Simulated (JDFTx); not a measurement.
SnSe:

```xyz
2
Lattice="0.0000 3.0100 3.0100 3.0100 0.0000 3.0100 3.0100 3.0100 0.0000" Properties=species:S:1:pos:R:3 pbc="T T T"
Sn    0.0000    0.0000    0.0000
Se    3.0100    3.0100    3.0100
```

Measurements of this composition are mostly on another form, of space group No. 62.

| Quantity | Value |
| --- | --- |
| Program | JDFTx 1.7.0 (patched build) |
| Task | single point |
| Functional | PBEsol |
| Potentials or basis | PseudoDojo-SR-PBEsol-0.4.1-standard with smoothed tails |
| Cutoff | 1170 eV |
| Density cutoff | 9361 eV |
| k mesh | 8 × 8 × 8 |
| Occupations | fermi-dirac, width 0.05 eV |
| Spin | no spin polarisation |

On this cell: pressure -1.9 GPa; largest force zero by symmetry; band gap on the k mesh 0.64 eV, direct.

The same run follows on a disturbed copy (atoms moved at random, drawn with an rms of 0.05 Å):

```
CELL_PARAMETERS angstrom
0.00000 3.01000 3.01000
3.01000 0.00000 3.01000
3.01000 3.01000 0.00000
ATOMIC_POSITIONS crystal
Sn 0.98160 0.00231 0.00640
Se 0.49638 0.50511 0.50362
```

**Question.** What changes?

**Answer.** The energy moves by +0.0 meV/atom; pressure -1.9 GPa; largest force 0.004 eV/Å; band gap on the k mesh 0.64 eV, direct.

Forces on the atoms (eV/Å):
```
Sn   0.000  0.002  0.003
Se   0.000 -0.002 -0.003
```

Caveats: the empty levels aren't tightly converged; spin-orbit coupling is left out, which moves the levels of the heavy elements.

A k mesh can miss the band edges.

Of two timed runs behind this (PBEsol single point; inputs of 2 atoms), the shorter took 2.8 min of wall time and the longer 24 min, on one thread of Arm Neoverse V1. Launch command: `jdftx -c 1 -i SnSe.in -o SnSe.out`. The hosts were shared, so the times are rough.
